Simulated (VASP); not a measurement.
## ErB2 under changes of volume

One of the cells (12.006 Å³/atom); the others are scaled copies at fixed shape and fractional positions:

```
Er B
1.0
     3.30172    0.00000    0.00000
    -1.65086    2.85938    0.00000
     0.00000    0.00000    3.81510
Er B
1 2
Direct
  0.00000 0.00000 0.00000
  0.66667 0.33333 0.50000
  0.33333 0.66667 0.50000
```

- Program: VASP 6.6.1
- Functional: PBE
- Potentials or basis: VASP PAW PBE potentials, release 64 (Er, B)
- Cutoff: 520 eV
- k mesh: 9 × 9 × 7
- Occupations: fermi-dirac, width 0.05 eV
- Spin: collinear spin, ferromagnetic start
- Starting moments: [3.0, 0.0, 0.0] μB

```csv
volume (Å³/atom),energy over the lowest point (meV/atom),pressure (GPa),moment (μB per cell)
11.064,17.51,9.7,2.72
11.300,6.09,5.9,2.70
11.535,0.00,2.5,2.70
12.006,1.91,-3.5,2.68
12.241,9.02,-6.1,2.68
12.477,?,?,?
```

Question: What does the run at 12.477 Å³/atom give?

Answer: Energy over the lowest point 19.72 meV/atom; pressure -8.4 GPa; moment 2.68 μB per cell.

Worked out: A Birch-Murnaghan fit of order 3 (a polynomial in V^(-2/3)) to the other rows has its minimum at 11.72 Å³/atom with B0 = V·E''(V) = 152 GPa and B' = 3.8 at fixed shape and positions, which overstates the stiffness. It gives 19.81 meV/atom at 12.477 Å³/atom, against the run's 19.72, and -dE/dV = -8.5 GPa, against -8.4. A straight line through the other rows of the moment, of slope -0.0326 μB per Å³/atom, extrapolates to 2.67 μB, against the run's 2.68.

Energies are extrapolated to zero smearing.

Caveats: the magnetic or orbital state may not be the lowest; without U or exact exchange the f levels are misplaced, which can close gaps and shift moments and volumes.

Time and hardware: 6 timed runs behind this (PBE equation of state; inputs of 3 atoms) took 2.5 to 3.6 min of wall time each (median 3 min), on one MPI rank of AMD EPYC 9R45 (Zen 5). Launch command: `mpirun -np 1 vasp_std > vasp.out`. The hosts were shared with other jobs, which can slow a run.
